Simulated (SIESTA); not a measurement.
**LuN under changes of volume**

One of the cells (13.532 Å³/atom); the others are scaled copies at fixed shape and fractional positions:

```
Lu N
1.0
     0.00000    2.38300    2.38300
     2.38300    0.00000    2.38300
     2.38300    2.38300    0.00000
Lu N
1 1
Direct
  0.00000 0.00000 0.00000
  0.50000 0.50000 0.50000
```

- Program: SIESTA 5.4.2
- Functional: PBEsol
- Potentials or basis: PseudoDojo 0.4 standard (PBEsol files)
- Basis: DZP (energy shift 0.003 Ry; two zetas on semicore shells)
- Grid cutoff: 800 Ry
- Energy shift: 0.003 Ry
- k mesh: 10 × 10 × 10
- Occupations: fermi-dirac, width 0.05 eV
- Spin: no spin polarisation

| volume (Å³/atom) | energy over the lowest point (meV/atom) | pressure (GPa) |
| --- | --- | --- |
| 12.720 | 3.37 | 4.1 |
| 12.991 | 0.00 | -0.1 |
| 13.262 | 3.23 | -3.7 |
| 13.532 | 12.35 | -7.2 |
| 13.803 | 27.03 | -10.1 |
| 14.074 | ? | ? |
| 14.344 | 70.57 | -15.4 |

**Question.** What does the run at 14.074 Å³/atom give?

**Answer.** Energy over the lowest point 46.63 meV/atom; pressure -13.0 GPa.

Worked out: A Birch-Murnaghan fit of order 3 (a polynomial in V^(-2/3)) to the other rows has its minimum at 12.99 Å³/atom with B0 = V·E''(V) = 187 GPa and B' = 3.6. It gives 46.59 meV/atom at 14.074 Å³/atom, against the run's 46.63, and -dE/dV = -12.9 GPa, against -13.0.

Energies are extrapolated to zero smearing.

Caveats: the basis of atomic orbitals isn't converged, which shifts pressures, moduli and gaps.

Run times: 7 timed runs behind this (PBEsol single point; inputs of 2 atoms) needed 95 s to 1.9 min of wall time each (median 1.7 min), on one thread of Arm Neoverse V2. Launch command of the longest: `siesta LuN.fdf > LuN.out 2>&1`. The hosts were shared with other jobs, which can slow a run.
